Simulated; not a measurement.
K₂OsCl₄O₂: settings compared

input.yaml:

```yaml
crystal:
  lattice:
    - [-3.475066, 3.475066, 4.350419]
    - [3.475066, -3.475066, 4.350419]
    - [3.475066, 3.475066, -4.350419]
  atoms:
    - { symbol: K, position: [0.75, 0.25, 0.5] }
    - { symbol: K, position: [0.25, 0.75, 0.5] }
    - { symbol: Os, position: [0.0, 0.0, 0.0] }
    - { symbol: O, position: [0.1999, 0.1999, 0.0] }
    - { symbol: O, position: [0.8001, 0.8001, 0.0] }
    - { symbol: Cl, position: [0.2406, 0.2406, 0.4812] }
    - { symbol: Cl, position: [0.2406, 0.7594, 0.0] }
    - { symbol: Cl, position: [0.7594, 0.7594, 0.5188] }
    - { symbol: Cl, position: [0.7594, 0.2406, 0.0] }
  symmetry: { tolerance: 0.0003 }
kpoints:
  mp_grid: { grid: [4, 4, 4], shift: [0, 0, 0] }
magnetization:
  spin_polarized: false
scf:
  occupations: { method: fermi_dirac }
hamiltonian:
  pseudopotentials: { kind: paw }
  xc: pbe
basis:
  ecutwfc: 420
output:
  forces: true
  stress: true
  eigenvalues: true
  write_density: true
  write_potential: true
  elf: true
  volumetric_format: npy
```

Launch command:

```bash
dft run input.yaml --threads 1 --pin off --max-ram 2560MiB --backend cpu --events-out ev --progress --plain --runs-dir out
```

Origin of the cell: a database entry, scaled a little.

The smearing width isn't typed, so it takes its default of 0.1 eV.

Output of this run (shortened):

```
SCF iter   1: F=—  HF=-19919.661169 eV  Δρ=1.63e-3  dr2=3.82e-3  defer=9
SCF iter   2: F=—  HF=-19919.662704 eV  Δρ=9.58e-4  dr2=1.18e-3  defer=11
SCF iter   3: F=—  HF=-19919.663296 eV  Δρ=5.46e-4  dr2=6.01e-4  defer=11
SCF iter   4: F=—  HF=-19919.663521 eV  Δρ=2.04e-4  dr2=4.71e-5  defer=11
SCF iter   5: F=—  HF=-19919.663560 eV  Δρ=3.25e-5  dr2=3.60e-6  defer=11
SCF iter   6: F=—  HF=-19919.663564 eV  Δρ=1.06e-5  dr2=3.07e-7  defer=11
SCF iter   7: F=-19919.663564 eV  HF=-19919.663564 eV  Δρ=2.23e-6  dr2=1.14e-8
SCF 1 converged in 7 iterations: F = -19919.663564 eV  dr2 = 1.14e-8
SCF converged after 7 iterations
Free energy (F): -19919.663564 eV
Harris-Foulkes:  -19919.663564 eV  (|F-HF|=2.26e-8)
Internal energy: -19919.663077 eV  (E = F + TS)
E sigma→0 (E₀):  -19919.663320 eV
Entropy (-TS):   -0.000487 eV (-0.054 meV/atom)
Fermi energy:    4.555092 eV
--- Per-component energies (eV) ---
  E_band       = -737.503410
  E_kinetic    = 2058.133468
  E_local      = -5872.185141  (includes V_loc(G=0)·N_el)
  E_nonlocal   = 235.024073
  E_hartree    = 2226.027231
  E_xc         = -1110.633486
  E_vxc        = -1286.646418  (∫ρ·V_xc dr)
  E_paw        = -13527.248561  (= ΣΔE_a)
  E_vpaw       = -323.890609  (= ΣTr[D̂ρ^β])
  E_aug_tail   = 0.005138  (compensation charges beyond the density's cutoff)
  E_ewald      = -3928.785799
  E_smearing   = -0.000487  (= −TS)
  Σ components = -19919.663564   (vs F -19919.663564, Δ=0.00e0)
--- Forces (eV/Å), atoms counted from 1 ---
  atom   1  K      0.000000     0.000000     0.000000
  atom   2  K     -0.000000    -0.000000     0.000000
  atom   3  Os     0.000000     0.000000     0.000000
  atom   4  O     -0.000000     0.000000     0.525397
  atom   5  O      0.000000    -0.000000    -0.525397
  atom   6  Cl     0.395586     0.395586    -0.000000
  atom   7  Cl    -0.395586     0.395586    -0.000000
  atom   8  Cl    -0.395586    -0.395586    -0.000000
  atom   9  Cl     0.395586    -0.395586    -0.000000
  max |Σ_I F_I| component: 1.67e-16 eV/Å
--- Stress (GPa, compression-positive) ---
        3.277547       0.000000       0.000000
        0.000000       3.277547      -0.000000
        0.000000       0.000000       2.395272
  P = ⅓ Tr σ = 2.9835 GPa (29.835 kbar)
```

The same input was run again with these changes:

1. `scf.occupations.method` fermi_dirac → tetrahedron_uncorrected
2. `total_charge` default → 1
3. `scf.lower_state_search` default → "off"
4. `kpoints.mp_grid.grid` [4, 4, 4] → [1, 1, 1]; `scf.max_iter` default → 80

```tsv
run	end	SCF iterations	P (GPa)	max force component (eV/Å)	moment (μB)	ΔE(σ→0) (meV/atom)
base	converged	7	2.98	0.525	–	0
1	converged	7	2.98	0.525	–	-0.02
2	converged	10	–	0.435	–	–
3	converged	7	2.98	0.525	–	0.00
4	converged	9	6.56	0.416	–	238.84
```

Energies are compared only where functional, datasets, charge and starting cell are the same.

Not properties of the system: run 4 (one k-point for a small cell).

Caveats of the base run: no spin-orbit coupling, though heavy elements are present.

Run 2: charged cell with a uniform background, whose pressure depends on convention; no moments, though an odd count or open d shells may carry them; the k mesh is coarse if the cell is a metal.

The base run took 3.4 s of wall time on 1 CPU thread(s) of a shared host, from the program's own first density.
